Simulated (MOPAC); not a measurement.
## KCl: one setting at a time in MOPAC

Simulated with MOPAC 23.2.5. This is a test of settings. The cell began as a measured structure and was relaxed with r2SCAN in plane waves (unnamed code). All runs are without spin polarisation.

Space group Pm-3m (No. 221), cubic; conventional cell a = 3.771 Å, 26.81 Å³ an atom. Around K lie 8 Cl at 3.27 Å; around Cl lie 8 K at 3.27 Å.

The base run uses PM7 on a cluster of 54 atoms.

```
PM7 1SCF GRADIENTS AUX(PRECISION=6) THREADS=1
crystal as a cluster of 3x3x3 conventional cells

K 0.000000 1 0.000000 1 0.000000 1
Cl 1.885404 1 1.885404 1 1.885404 1
K 0.000000 1 0.000000 1 3.770809 1
Cl 1.885404 1 1.885404 1 5.656213 1
K 0.000000 1 0.000000 1 7.541617 1
Cl 1.885404 1 1.885404 1 9.427022 1
K 0.000000 1 3.770809 1 0.000000 1
Cl 1.885404 1 5.656213 1 1.885404 1
K 0.000000 1 3.770809 1 3.770809 1
Cl 1.885404 1 5.656213 1 5.656213 1
K 0.000000 1 3.770809 1 7.541617 1
Cl 1.885404 1 5.656213 1 9.427022 1
K 0.000000 1 7.541617 1 0.000000 1
Cl 1.885404 1 9.427022 1 1.885404 1
K 0.000000 1 7.541617 1 3.770809 1
Cl 1.885404 1 9.427022 1 5.656213 1
K 0.000000 1 7.541617 1 7.541617 1
Cl 1.885404 1 9.427022 1 9.427022 1
K 3.770809 1 0.000000 1 0.000000 1
Cl 5.656213 1 1.885404 1 1.885404 1
K 3.770809 1 0.000000 1 3.770809 1
Cl 5.656213 1 1.885404 1 5.656213 1
K 3.770809 1 0.000000 1 7.541617 1
[... 17 lines left out ...]
K 7.541617 1 0.000000 1 7.541617 1
Cl 9.427022 1 1.885404 1 9.427022 1
K 7.541617 1 3.770809 1 0.000000 1
Cl 9.427022 1 5.656213 1 1.885404 1
K 7.541617 1 3.770809 1 3.770809 1
Cl 9.427022 1 5.656213 1 5.656213 1
K 7.541617 1 3.770809 1 7.541617 1
Cl 9.427022 1 5.656213 1 9.427022 1
K 7.541617 1 7.541617 1 0.000000 1
Cl 9.427022 1 9.427022 1 1.885404 1
K 7.541617 1 7.541617 1 3.770809 1
Cl 9.427022 1 9.427022 1 5.656213 1
K 7.541617 1 7.541617 1 7.541617 1
Cl 9.427022 1 9.427022 1 9.427022 1
Tv 11.312426 1 0.000000 1 0.000000 1
Tv 0.000000 1 11.312426 1 0.000000 1
Tv 0.000000 1 0.000000 1 11.312426 1
```

Command: `mopac run.mop`. It took 3 s on 1 thread of Arm Neoverse V2, on a shared host, peak memory 0.04 GiB.

It converged with a gap of 12.26 eV. MOPAC's gap is a Hartree-Fock orbital gap, usually far wider than a measured one, and its energy is the heat of formation.

Each further run moved one setting: method (Hamiltonian); CUTOFP (reach of the lattice sums in Å); CHARGE (charge of the cell); cluster (size of the cluster in conventional cells). Changes are from the base run, which isn't itself converged in every setting; energies of another Hamiltonian, functional, basis or charge aren't compared.

```csv
setting,how it ended,gap change (eV),energy change (meV/atom),time (s)
method = PM3,converged,-2.96,–,1.4
method = PM6-D3H4,converged,-1.92,–,3.3
CUTOFP = 40,converged,0.07,-14.4,4.2
method = RM1,refused,–,–,0.04
CHARGE = 2 (poor on purpose),refused,–,–,0.03
cluster = 1x1x1 (poor on purpose),refused,–,–,0.04
cluster = 4x4x4,converged,-1.01,-2.4,11
```

With method = RM1 nothing was computed: the Hamiltonian has no parameters for an element here. With CHARGE = 2 nothing was computed: the program refuses a charged unit cell. With cluster = 1x1x1 nothing was computed: the program stopped at its input check.

The end of the log, shortened, for method = RM1:

```
    NO.       ATOM           X           Y           Z
 Cl: (RM1): G.B. ROCHA, R.O. FREIRE, A.M.SIMAS, J.J.P. STEWART, J. COMP. CHEM. 27, 1101 (2006)
 DATA ARE NOT AVAILABLE FOR ELEMENT NO. 19
          SOME ELEMENTS HAVE BEEN SPECIFIED FOR WHICH
          NO PARAMETERS ARE AVAILABLE.  CALCULATION STOPPED.
          Parameters for some elements are missing
           Empirical Formula: K27 Cl27  =    54 atoms
 *     Error and normal termination messages reported in this calculation     *
 * Parameters for some elements are missing                                   *
 * JOB ENDED NORMALLY                                                         *
 TOTAL JOB TIME:             0.00 SECONDS
 == MOPAC DONE ==
```
